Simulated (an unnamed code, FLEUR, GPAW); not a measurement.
# BaF2: programs and potentials compared

```xyz
6
Lattice="4.4554 0.0000 0.0000 -2.2277 3.8585 0.0000 0.0000 0.0000 6.2167" Properties=species:S:1:pos:R:3 pbc="T T T"
Ba    2.1890    1.3227    4.6203
Ba   -0.0081    2.6007    1.6017
F    -0.0041    2.5828    4.6341
F     2.1981    1.2891    1.5613
F    -0.0217    0.0077   -0.0152
F     0.0280   -0.0004    3.1064
```

The cell comes from a database or a generator and needn't be the stable form of this composition.

Atoms were shifted at random by some hundredths of an Å from the given cell, which wasn't relaxed again for these runs.

Alike in all runs: task single point; functional PBEsol; k mesh 7 × 7 × 5; occupations fermi-dirac, width 0.05 eV; no spin polarisation; no spin-orbit coupling. Pressure is positive in compression and, in plane waves, holds the error of the finite cutoff.

| program and potentials | plane-wave cutoff (eV) | notes | pressure (GPa) | largest force (eV/Å) |
| --- | --- | --- | --- | --- |
| GPAW, PAW data sets generated for this functional | 800 | - | -4.75 | 0.291 |
| FLEUR, all-electron, FLAPW | - | - | - | 0.268 |
| unnamed code, all-electron LAPW, scalar-relativistic | - | - | -4.37 | 0.273 |

Force on atom 1 (Ba), eV/Å:

```tsv
program and potentials	x	y	z
GPAW, PAW data sets generated for this functional	0.121	-0.083	0.251
FLEUR, all-electron, FLAPW	0.101	-0.067	0.239
unnamed code, all-electron LAPW, scalar-relativistic	0.100	-0.068	0.245
```

The pressure spans -4.75 (GPAW, PAW data sets generated for this functional) to -4.37 GPa (unnamed code, all-electron LAPW, scalar-relativistic), with all-electron results at -4.37.

Differences between rows come from potentials, basis sets and numerical settings, since the functional is the same but for its coding. Runs on potential files found faulty are left out.

Wall-clock times with 6 atoms in the input: PBEsol single point in the unnamed code, 1.7 min on 4 threads of Intel Xeon at 2.5 GHz (Skylake/Cascade Lake). The hosts were shared, and the unnamed code was a development build.
